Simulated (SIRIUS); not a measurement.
# ZrN (P6_3/mmc) in SIRIUS: equation of state, part 2 of 3

SIRIUS 7.12.0.

### 3 Equation of state, PBEsol, 11.59 Å³/atom (volume scaled by 0.96)

The input, sirius.json:

```json
{
  "control": {
    "processing_unit": "cpu",
    "std_evp_solver_name": "lapack",
    "gen_evp_solver_name": "lapack",
    "verbosity": 2,
    "print_forces": false,
    "ortho_rf": true,
    "use_second_variation": true,
    "rmt_max": 3.0,
    "num_bands_to_print": 24,
    "save_wf": true
  },
  "parameters": {
    "electronic_structure_method": "full_potential_lapwlo",
    "xc_functionals": ["XC_GGA_X_PBE_SOL", "XC_GGA_C_PBE_SOL"],
    "core_relativity": "dirac",
    "valence_relativity": "iora",
    "num_fv_states": 30,
    "smearing": "fermi_dirac",
    "smearing_width": 0.0018374661,
    "pw_cutoff": 23,
    "gk_cutoff": 4.38,
    "lmax_apw": 13,
    "lmax_rho": 8,
    "lmax_pot": 8,
    "num_mag_dims": 0,
    "auto_rmt": 0,
    "ngridk": [10, 10, 5],
    "shiftk": [0, 0, 0],
    "num_dft_iter": 80,
    "energy_tol": 1e-07,
    "density_tol": 1e-05,
    "use_symmetry": true
  },
  "settings": {"tol_ne": 1e-10},
  "iterative_solver": {"type": "exact"},
  "mixer": {"type": "anderson", "beta": 0.5, "max_history": 8},
  "unit_cell": {
    "lattice_vectors": [[5.9416201322, 0.0, 0.0], [-2.9708100661, 5.145593974, 0.0], [0.0, 0.0, 10.2347016763]],
    "atom_types": ["N", "Zr"],
    "atom_files": {"N": "N.json", "Zr": "Zr.json"},
    "atoms": {
      "N": [[0.0, 0.0, 0.5], [0.0, 0.0, 0.0]],
      "Zr": [[0.6666666667, 0.3333333333, 0.75], [0.3333333333, 0.6666666667, 0.25]]
    }
  }
}
```

The input, N.json:

```json
{
  "name": "nitrogen",
  "symbol": "N",
  "number": 7,
  "mass": 14.0067,
  "rmin": 1e-06,
  "rmt": 1.6,
  "nrmt": 800,
  "rinf": 13.03,
  "core": "1s",
  "valence": [
    {"basis": [{"enu": 0.26, "dme": 0, "n": 0, "auto": 0}, {"enu": 0.26, "dme": 1, "n": 0, "auto": 0}]},
    {"l": 0, "n": 1, "basis": [{"enu": 0.2048, "dme": 0, "n": 0, "auto": 0}]},
    {"l": 1, "n": 2, "basis": [{"enu": 0.36, "dme": 0, "n": 0, "auto": 0}]},
    {"l": 2, "n": 3, "basis": [{"enu": 0.36, "dme": 0, "n": 0, "auto": 0}]},
    {"l": 3, "n": 4, "basis": [{"enu": 0.36, "dme": 0, "n": 0, "auto": 0}]}
  ],
  "lo": [
    {
      "l": 0,
      "basis": [{"enu": 0.2048, "dme": 0, "n": 0, "auto": 0}, {"enu": 0.2048, "dme": 1, "n": 0, "auto": 0}]
    },
    {
      "l": 0,
      "basis": [{"enu": 0.2048, "dme": 1, "n": 0, "auto": 0}, {"enu": 0.2048, "dme": 2, "n": 0, "auto": 0}]
    },
    {
      "l": 0,
      "basis": [{"enu": 0.2048, "dme": 0, "n": 0, "auto": 0}, {"enu": 4.8922, "dme": 0, "n": 0, "auto": 0}]
    },
    {"l": 1, "basis": [{"enu": 0.36, "dme": 0, "n": 0, "auto": 0}, {"enu": 0.36, "dme": 1, "n": 0, "auto": 0}]},
    {"l": 1, "basis": [{"enu": 0.36, "dme": 1, "n": 0, "auto": 0}, {"enu": 0.36, "dme": 2, "n": 0, "auto": 0}]},
    {"l": 1, "basis": [{"enu": 0.36, "dme": 0, "n": 0, "auto": 0}, {"enu": 5.7506, "dme": 0, "n": 0, "auto": 0}]},
    {"l": 2, "basis": [{"enu": 0.36, "dme": 0, "n": 0, "auto": 0}, {"enu": 0.36, "dme": 1, "n": 0, "auto": 0}]},
    {"l": 2, "basis": [{"enu": 0.36, "dme": 1, "n": 0, "auto": 0}, {"enu": 0.36, "dme": 2, "n": 0, "auto": 0}]},
    {"l": 2, "basis": [{"enu": 0.36, "dme": 0, "n": 0, "auto": 0}, {"enu": 6.4538, "dme": 0, "n": 0, "auto": 0}]},
    {"l": 3, "basis": [{"enu": 0.36, "dme": 0, "n": 0, "auto": 0}, {"enu": 0.36, "dme": 1, "n": 0, "auto": 0}]}
  ],
  "free_atom": [... radial grid and density of the free atom, the start of the SCF ...]
}
```

The input, Zr.json:

```json
{
  "name": "zirconium",
  "symbol": "Zr",
  "number": 40,
  "mass": 91.224,
  "rmin": 1e-06,
  "rmt": 2.54,
  "nrmt": 800,
  "rinf": 17.42,
  "core": "1s2s2p3s3p3d",
  "valence": [
    {"basis": [{"enu": 0.26, "dme": 0, "n": 0, "auto": 0}, {"enu": 0.26, "dme": 1, "n": 0, "auto": 0}]},
    {"l": 0, "n": 1, "basis": [{"enu": 0.36, "dme": 0, "n": 0, "auto": 0}]},
    {"l": 1, "n": 2, "basis": [{"enu": 0.36, "dme": 0, "n": 0, "auto": 0}]},
    {"l": 2, "n": 3, "basis": [{"enu": 0.36, "dme": 0, "n": 0, "auto": 0}]},
    {"l": 3, "n": 4, "basis": [{"enu": 0.36, "dme": 0, "n": 0, "auto": 0}]}
  ],
  "lo": [
    {"l": 0, "basis": [{"enu": 0.36, "dme": 0, "n": 0, "auto": 0}, {"enu": 0.36, "dme": 1, "n": 0, "auto": 0}]},
    {
      "l": 0,
      "basis": [{"enu": -1.5012, "dme": 0, "n": 4, "auto": 1}, {"enu": -1.5012, "dme": 1, "n": 4, "auto": 1}]
    },
    {
      "l": 0,
      "basis": [{"enu": -1.5012, "dme": 1, "n": 4, "auto": 1}, {"enu": 0.36, "dme": 0, "n": 0, "auto": 0}]
    },
    {"l": 0, "basis": [{"enu": 0.36, "dme": 0, "n": 0, "auto": 0}, {"enu": 2.84, "dme": 0, "n": 0, "auto": 0}]},
    {"l": 1, "basis": [{"enu": 0.36, "dme": 0, "n": 0, "auto": 0}, {"enu": 0.36, "dme": 1, "n": 0, "auto": 0}]},
    {
      "l": 1,
      "basis": [{"enu": -0.6959, "dme": 0, "n": 4, "auto": 1}, {"enu": -0.6959, "dme": 1, "n": 4, "auto": 1}]
    },
    {
      "l": 1,
      "basis": [{"enu": -0.6959, "dme": 1, "n": 4, "auto": 1}, {"enu": 0.36, "dme": 0, "n": 0, "auto": 0}]
    },
    {"l": 1, "basis": [{"enu": 0.36, "dme": 0, "n": 0, "auto": 0}, {"enu": 3.212, "dme": 0, "n": 0, "auto": 0}]},
    {"l": 2, "basis": [{"enu": 0.36, "dme": 0, "n": 0, "auto": 0}, {"enu": 0.36, "dme": 1, "n": 0, "auto": 0}]},
    {"l": 2, "basis": [{"enu": 0.36, "dme": 1, "n": 0, "auto": 0}, {"enu": 0.36, "dme": 2, "n": 0, "auto": 0}]},
    {"l": 2, "basis": [{"enu": 0.36, "dme": 0, "n": 0, "auto": 0}, {"enu": 2.778, "dme": 0, "n": 0, "auto": 0}]},
    {"l": 3, "basis": [{"enu": 0.36, "dme": 0, "n": 0, "auto": 0}, {"enu": 0.36, "dme": 1, "n": 0, "auto": 0}]},
    {"l": 3, "basis": [{"enu": 0.36, "dme": 0, "n": 0, "auto": 0}, {"enu": 3.057, "dme": 0, "n": 0, "auto": 0}]}
  ],
  "free_atom": [... radial grid and density of the free atom, the start of the SCF ...]
}
```

The input, sirius_start.json:

```json
{
  "control": {
    "processing_unit": "cpu",
    "std_evp_solver_name": "lapack",
    "gen_evp_solver_name": "lapack",
    "verbosity": 1,
    "print_forces": false,
    "ortho_rf": true,
    "use_second_variation": true,
    "rmt_max": 3.0,
    "num_bands_to_print": 24,
    "save_wf": false
  },
  "parameters": {
    "electronic_structure_method": "full_potential_lapwlo",
    "xc_functionals": ["XC_LDA_X", "XC_LDA_C_PW"],
    "core_relativity": "dirac",
    "valence_relativity": "iora",
    "num_fv_states": 30,
    "smearing": "fermi_dirac",
    "smearing_width": 0.0055123983,
    "pw_cutoff": 23,
    "gk_cutoff": 3.5,
    "lmax_apw": 13,
    "lmax_rho": 8,
    "lmax_pot": 8,
    "num_mag_dims": 0,
    "auto_rmt": 0,
    "ngridk": [4, 4, 2],
    "shiftk": [0, 0, 0],
    "num_dft_iter": 30,
    "energy_tol": 0.01,
    "density_tol": 0.05,
    "use_symmetry": true
  },
  "settings": {"tol_ne": 1e-10},
  "iterative_solver": {"type": "exact"},
  "mixer": {"type": "anderson", "beta": 0.5, "max_history": 8},
  "unit_cell": {
    "lattice_vectors": [[5.9416201322, 0.0, 0.0], [-2.9708100661, 5.145593974, 0.0], [0.0, 0.0, 10.2347016763]],
    "atom_types": ["N", "Zr"],
    "atom_files": {"N": "N.json", "Zr": "Zr.json"},
    "atoms": {
      "N": [[0.0, 0.0, 0.5], [0.0, 0.0, 0.0]],
      "Zr": [[0.6666666667, 0.3333333333, 0.75], [0.3333333333, 0.6666666667, 0.25]]
    }
  }
}
```

Potentials or basis: all-electron FP-LAPW, apw+lo standard.

Launch:

```bash
$ OMP_NUM_THREADS=1 sirius.scf --input=sirius_start.json --output=start.json
$ OMP_NUM_THREADS=1 sirius.scf --input=sirius.json --output=output.json --task=1
```

Run time: 6.2 min. Hardware: 1 thread of Intel Xeon at 2.50GHz (Skylake/Cascade Lake), shared host; peak memory 0.98 GiB.

It converged, with:

| Quantity | Value |
| --- | --- |
| Free energy | -198745.6672 eV |
| Band gap on the k mesh | none (metal or under the smearing width) |
| All electrons inside the program's atomic spheres | Zr 38.11; N 5.98 (radii N 1.6, Zr 2.54 bohr) |

### 4 Equation of state, PBEsol, 11.83 Å³/atom (volume scaled by 0.98)

sirius.json: that of step 3 with these lines changed.

```diff
@@ -39,3 +39,3 @@
   "unit_cell": {
-    "lattice_vectors": [[5.9416201322, 0.0, 0.0], [-2.9708100661, 5.145593974, 0.0], [0.0, 0.0, 10.2347016763]],
+    "lattice_vectors": [[5.9825981176, 0.0, 0.0], [-2.991299059, 5.1810819505, 0.0], [0.0, 0.0, 10.3052880563]],
     "atom_types": ["N", "Zr"],
```

The input, N.json:

```json
{
  "name": "nitrogen",
  "symbol": "N",
  "number": 7,
  "mass": 14.0067,
  "rmin": 1e-06,
  "rmt": 1.6,
  "nrmt": 800,
  "rinf": 13.03,
  "core": "1s",
  "valence": [
    {"basis": [{"enu": 0.25, "dme": 0, "n": 0, "auto": 0}, {"enu": 0.25, "dme": 1, "n": 0, "auto": 0}]},
    {"l": 0, "n": 1, "basis": [{"enu": 0.1948, "dme": 0, "n": 0, "auto": 0}]},
    {"l": 1, "n": 2, "basis": [{"enu": 0.35, "dme": 0, "n": 0, "auto": 0}]},
    {"l": 2, "n": 3, "basis": [{"enu": 0.35, "dme": 0, "n": 0, "auto": 0}]},
    {"l": 3, "n": 4, "basis": [{"enu": 0.35, "dme": 0, "n": 0, "auto": 0}]}
  ],
  "lo": [
    {
      "l": 0,
      "basis": [{"enu": 0.1948, "dme": 0, "n": 0, "auto": 0}, {"enu": 0.1948, "dme": 1, "n": 0, "auto": 0}]
    },
    {
      "l": 0,
      "basis": [{"enu": 0.1948, "dme": 1, "n": 0, "auto": 0}, {"enu": 0.1948, "dme": 2, "n": 0, "auto": 0}]
    },
    {
      "l": 0,
      "basis": [{"enu": 0.1948, "dme": 0, "n": 0, "auto": 0}, {"enu": 4.8822, "dme": 0, "n": 0, "auto": 0}]
    },
    {"l": 1, "basis": [{"enu": 0.35, "dme": 0, "n": 0, "auto": 0}, {"enu": 0.35, "dme": 1, "n": 0, "auto": 0}]},
    {"l": 1, "basis": [{"enu": 0.35, "dme": 1, "n": 0, "auto": 0}, {"enu": 0.35, "dme": 2, "n": 0, "auto": 0}]},
    {"l": 1, "basis": [{"enu": 0.35, "dme": 0, "n": 0, "auto": 0}, {"enu": 5.7406, "dme": 0, "n": 0, "auto": 0}]},
    {"l": 2, "basis": [{"enu": 0.35, "dme": 0, "n": 0, "auto": 0}, {"enu": 0.35, "dme": 1, "n": 0, "auto": 0}]},
    {"l": 2, "basis": [{"enu": 0.35, "dme": 1, "n": 0, "auto": 0}, {"enu": 0.35, "dme": 2, "n": 0, "auto": 0}]},
    {"l": 2, "basis": [{"enu": 0.35, "dme": 0, "n": 0, "auto": 0}, {"enu": 6.4437, "dme": 0, "n": 0, "auto": 0}]},
    {"l": 3, "basis": [{"enu": 0.35, "dme": 0, "n": 0, "auto": 0}, {"enu": 0.35, "dme": 1, "n": 0, "auto": 0}]}
  ],
  "free_atom": [... radial grid and density of the free atom, the start of the SCF ...]
}
```

The input, Zr.json:

```json
{
  "name": "zirconium",
  "symbol": "Zr",
  "number": 40,
  "mass": 91.224,
  "rmin": 1e-06,
  "rmt": 2.54,
  "nrmt": 800,
  "rinf": 17.42,
  "core": "1s2s2p3s3p3d",
  "valence": [
    {"basis": [{"enu": 0.25, "dme": 0, "n": 0, "auto": 0}, {"enu": 0.25, "dme": 1, "n": 0, "auto": 0}]},
    {"l": 0, "n": 1, "basis": [{"enu": 0.35, "dme": 0, "n": 0, "auto": 0}]},
    {"l": 1, "n": 2, "basis": [{"enu": 0.35, "dme": 0, "n": 0, "auto": 0}]},
    {"l": 2, "n": 3, "basis": [{"enu": 0.35, "dme": 0, "n": 0, "auto": 0}]},
    {"l": 3, "n": 4, "basis": [{"enu": 0.35, "dme": 0, "n": 0, "auto": 0}]}
  ],
  "lo": [
    {"l": 0, "basis": [{"enu": 0.35, "dme": 0, "n": 0, "auto": 0}, {"enu": 0.35, "dme": 1, "n": 0, "auto": 0}]},
    {
      "l": 0,
      "basis": [{"enu": -1.5112, "dme": 0, "n": 4, "auto": 1}, {"enu": -1.5112, "dme": 1, "n": 4, "auto": 1}]
    },
    {
      "l": 0,
      "basis": [{"enu": -1.5112, "dme": 1, "n": 4, "auto": 1}, {"enu": 0.35, "dme": 0, "n": 0, "auto": 0}]
    },
    {"l": 0, "basis": [{"enu": 0.35, "dme": 0, "n": 0, "auto": 0}, {"enu": 2.83, "dme": 0, "n": 0, "auto": 0}]},
    {"l": 1, "basis": [{"enu": 0.35, "dme": 0, "n": 0, "auto": 0}, {"enu": 0.35, "dme": 1, "n": 0, "auto": 0}]},
    {
      "l": 1,
      "basis": [{"enu": -0.7059, "dme": 0, "n": 4, "auto": 1}, {"enu": -0.7059, "dme": 1, "n": 4, "auto": 1}]
    },
    {
      "l": 1,
      "basis": [{"enu": -0.7059, "dme": 1, "n": 4, "auto": 1}, {"enu": 0.35, "dme": 0, "n": 0, "auto": 0}]
    },
    {"l": 1, "basis": [{"enu": 0.35, "dme": 0, "n": 0, "auto": 0}, {"enu": 3.202, "dme": 0, "n": 0, "auto": 0}]},
    {"l": 2, "basis": [{"enu": 0.35, "dme": 0, "n": 0, "auto": 0}, {"enu": 0.35, "dme": 1, "n": 0, "auto": 0}]},
    {"l": 2, "basis": [{"enu": 0.35, "dme": 1, "n": 0, "auto": 0}, {"enu": 0.35, "dme": 2, "n": 0, "auto": 0}]},
    {"l": 2, "basis": [{"enu": 0.35, "dme": 0, "n": 0, "auto": 0}, {"enu": 2.768, "dme": 0, "n": 0, "auto": 0}]},
    {"l": 3, "basis": [{"enu": 0.35, "dme": 0, "n": 0, "auto": 0}, {"enu": 0.35, "dme": 1, "n": 0, "auto": 0}]},
    {"l": 3, "basis": [{"enu": 0.35, "dme": 0, "n": 0, "auto": 0}, {"enu": 3.047, "dme": 0, "n": 0, "auto": 0}]}
  ],
  "free_atom": [... radial grid and density of the free atom, the start of the SCF ...]
}
```

sirius_start.json: that of step 3 with these lines changed.

```diff
@@ -39,3 +39,3 @@
   "unit_cell": {
-    "lattice_vectors": [[5.9416201322, 0.0, 0.0], [-2.9708100661, 5.145593974, 0.0], [0.0, 0.0, 10.2347016763]],
+    "lattice_vectors": [[5.9825981176, 0.0, 0.0], [-2.991299059, 5.1810819505, 0.0], [0.0, 0.0, 10.3052880563]],
     "atom_types": ["N", "Zr"],
```

Launch:

```bash
$ OMP_NUM_THREADS=1 sirius.scf --input=sirius_start.json --output=start.json
$ OMP_NUM_THREADS=1 sirius.scf --input=sirius.json --output=output.json --task=1
```

Wall time 6 min (1 thread of Intel Xeon at 2.50GHz (Skylake/Cascade Lake), shared host); peak memory 0.99 GiB.

The run converged. Its results:

| Property | Result |
| --- | --- |
| Free energy | -198745.6764 eV |
| Band gap on the k mesh | none (metal or under the smearing width) |
| All electrons inside the program's atomic spheres | Zr 38.06; N 5.96 (radii N 1.6, Zr 2.54 bohr) |

### 5 Equation of state, PBEsol, 12.32 Å³/atom (volume scaled by 1.02)

sirius.json: that of step 4 with these lines changed.

```diff
@@ -39,3 +39,3 @@
   "unit_cell": {
-    "lattice_vectors": [[5.9825981176, 0.0, 0.0], [-2.991299059, 5.1810819505, 0.0], [0.0, 0.0, 10.3052880563]],
+    "lattice_vectors": [[6.0629110315, 0.0, 0.0], [-3.0314555159, 5.2506349742, 0.0], [0.0, 0.0, 10.4436305784]],
     "atom_types": ["N", "Zr"],
```

The input, N.json:

```json
{
  "name": "nitrogen",
  "symbol": "N",
  "number": 7,
  "mass": 14.0067,
  "rmin": 1e-06,
  "rmt": 1.6,
  "nrmt": 800,
  "rinf": 13.03,
  "core": "1s",
  "valence": [
    {"basis": [{"enu": 0.23, "dme": 0, "n": 0, "auto": 0}, {"enu": 0.23, "dme": 1, "n": 0, "auto": 0}]},
    {"l": 0, "n": 1, "basis": [{"enu": 0.1748, "dme": 0, "n": 0, "auto": 0}]},
    {"l": 1, "n": 2, "basis": [{"enu": 0.33, "dme": 0, "n": 0, "auto": 0}]},
    {"l": 2, "n": 3, "basis": [{"enu": 0.33, "dme": 0, "n": 0, "auto": 0}]},
    {"l": 3, "n": 4, "basis": [{"enu": 0.33, "dme": 0, "n": 0, "auto": 0}]}
  ],
  "lo": [
    {
      "l": 0,
      "basis": [{"enu": 0.1748, "dme": 0, "n": 0, "auto": 0}, {"enu": 0.1748, "dme": 1, "n": 0, "auto": 0}]
    },
    {
      "l": 0,
      "basis": [{"enu": 0.1748, "dme": 1, "n": 0, "auto": 0}, {"enu": 0.1748, "dme": 2, "n": 0, "auto": 0}]
    },
    {
      "l": 0,
      "basis": [{"enu": 0.1748, "dme": 0, "n": 0, "auto": 0}, {"enu": 4.8622, "dme": 0, "n": 0, "auto": 0}]
    },
    {"l": 1, "basis": [{"enu": 0.33, "dme": 0, "n": 0, "auto": 0}, {"enu": 0.33, "dme": 1, "n": 0, "auto": 0}]},
    {"l": 1, "basis": [{"enu": 0.33, "dme": 1, "n": 0, "auto": 0}, {"enu": 0.33, "dme": 2, "n": 0, "auto": 0}]},
    {"l": 1, "basis": [{"enu": 0.33, "dme": 0, "n": 0, "auto": 0}, {"enu": 5.7206, "dme": 0, "n": 0, "auto": 0}]},
    {"l": 2, "basis": [{"enu": 0.33, "dme": 0, "n": 0, "auto": 0}, {"enu": 0.33, "dme": 1, "n": 0, "auto": 0}]},
    {"l": 2, "basis": [{"enu": 0.33, "dme": 1, "n": 0, "auto": 0}, {"enu": 0.33, "dme": 2, "n": 0, "auto": 0}]},
    {"l": 2, "basis": [{"enu": 0.33, "dme": 0, "n": 0, "auto": 0}, {"enu": 6.4238, "dme": 0, "n": 0, "auto": 0}]},
    {"l": 3, "basis": [{"enu": 0.33, "dme": 0, "n": 0, "auto": 0}, {"enu": 0.33, "dme": 1, "n": 0, "auto": 0}]}
  ],
  "free_atom": [... radial grid and density of the free atom, the start of the SCF ...]
}
```

The input, Zr.json:

```json
{
  "name": "zirconium",
  "symbol": "Zr",
  "number": 40,
  "mass": 91.224,
  "rmin": 1e-06,
  "rmt": 2.54,
  "nrmt": 800,
  "rinf": 17.42,
  "core": "1s2s2p3s3p3d",
  "valence": [
    {"basis": [{"enu": 0.23, "dme": 0, "n": 0, "auto": 0}, {"enu": 0.23, "dme": 1, "n": 0, "auto": 0}]},
    {"l": 0, "n": 1, "basis": [{"enu": 0.33, "dme": 0, "n": 0, "auto": 0}]},
    {"l": 1, "n": 2, "basis": [{"enu": 0.33, "dme": 0, "n": 0, "auto": 0}]},
    {"l": 2, "n": 3, "basis": [{"enu": 0.33, "dme": 0, "n": 0, "auto": 0}]},
    {"l": 3, "n": 4, "basis": [{"enu": 0.33, "dme": 0, "n": 0, "auto": 0}]}
  ],
  "lo": [
    {"l": 0, "basis": [{"enu": 0.33, "dme": 0, "n": 0, "auto": 0}, {"enu": 0.33, "dme": 1, "n": 0, "auto": 0}]},
    {
      "l": 0,
      "basis": [{"enu": -1.5312, "dme": 0, "n": 4, "auto": 1}, {"enu": -1.5312, "dme": 1, "n": 4, "auto": 1}]
    },
    {
      "l": 0,
      "basis": [{"enu": -1.5312, "dme": 1, "n": 4, "auto": 1}, {"enu": 0.33, "dme": 0, "n": 0, "auto": 0}]
    },
    {"l": 0, "basis": [{"enu": 0.33, "dme": 0, "n": 0, "auto": 0}, {"enu": 2.81, "dme": 0, "n": 0, "auto": 0}]},
    {"l": 1, "basis": [{"enu": 0.33, "dme": 0, "n": 0, "auto": 0}, {"enu": 0.33, "dme": 1, "n": 0, "auto": 0}]},
    {
      "l": 1,
      "basis": [{"enu": -0.7259, "dme": 0, "n": 4, "auto": 1}, {"enu": -0.7259, "dme": 1, "n": 4, "auto": 1}]
    },
    {
      "l": 1,
      "basis": [{"enu": -0.7259, "dme": 1, "n": 4, "auto": 1}, {"enu": 0.33, "dme": 0, "n": 0, "auto": 0}]
    },
    {"l": 1, "basis": [{"enu": 0.33, "dme": 0, "n": 0, "auto": 0}, {"enu": 3.182, "dme": 0, "n": 0, "auto": 0}]},
    {"l": 2, "basis": [{"enu": 0.33, "dme": 0, "n": 0, "auto": 0}, {"enu": 0.33, "dme": 1, "n": 0, "auto": 0}]},
    {"l": 2, "basis": [{"enu": 0.33, "dme": 1, "n": 0, "auto": 0}, {"enu": 0.33, "dme": 2, "n": 0, "auto": 0}]},
    {"l": 2, "basis": [{"enu": 0.33, "dme": 0, "n": 0, "auto": 0}, {"enu": 2.748, "dme": 0, "n": 0, "auto": 0}]},
    {"l": 3, "basis": [{"enu": 0.33, "dme": 0, "n": 0, "auto": 0}, {"enu": 0.33, "dme": 1, "n": 0, "auto": 0}]},
    {"l": 3, "basis": [{"enu": 0.33, "dme": 0, "n": 0, "auto": 0}, {"enu": 3.027, "dme": 0, "n": 0, "auto": 0}]}
  ],
  "free_atom": [... radial grid and density of the free atom, the start of the SCF ...]
}
```

sirius_start.json: that of step 4 with these lines changed.

```diff
@@ -39,3 +39,3 @@
   "unit_cell": {
-    "lattice_vectors": [[5.9825981176, 0.0, 0.0], [-2.991299059, 5.1810819505, 0.0], [0.0, 0.0, 10.3052880563]],
+    "lattice_vectors": [[6.0629110315, 0.0, 0.0], [-3.0314555159, 5.2506349742, 0.0], [0.0, 0.0, 10.4436305784]],
     "atom_types": ["N", "Zr"],
```

Launch:

```bash
$ OMP_NUM_THREADS=1 sirius.scf --input=sirius_start.json --output=start.json
$ OMP_NUM_THREADS=1 sirius.scf --input=sirius.json --output=output.json --task=1
```

Wall time 6.4 min (1 thread of Intel Xeon at 2.50GHz (Skylake/Cascade Lake), shared host); peak memory 1 GiB.

Results (log left out):

- Free energy: -198745.6030 eV
- Band gap on the k mesh: none (metal or under the smearing width)
- All electrons inside the program's atomic spheres: Zr 37.97; N 5.93 (radii N 1.6, Zr 2.54 bohr)

(Part 2 of 3 ends here.)
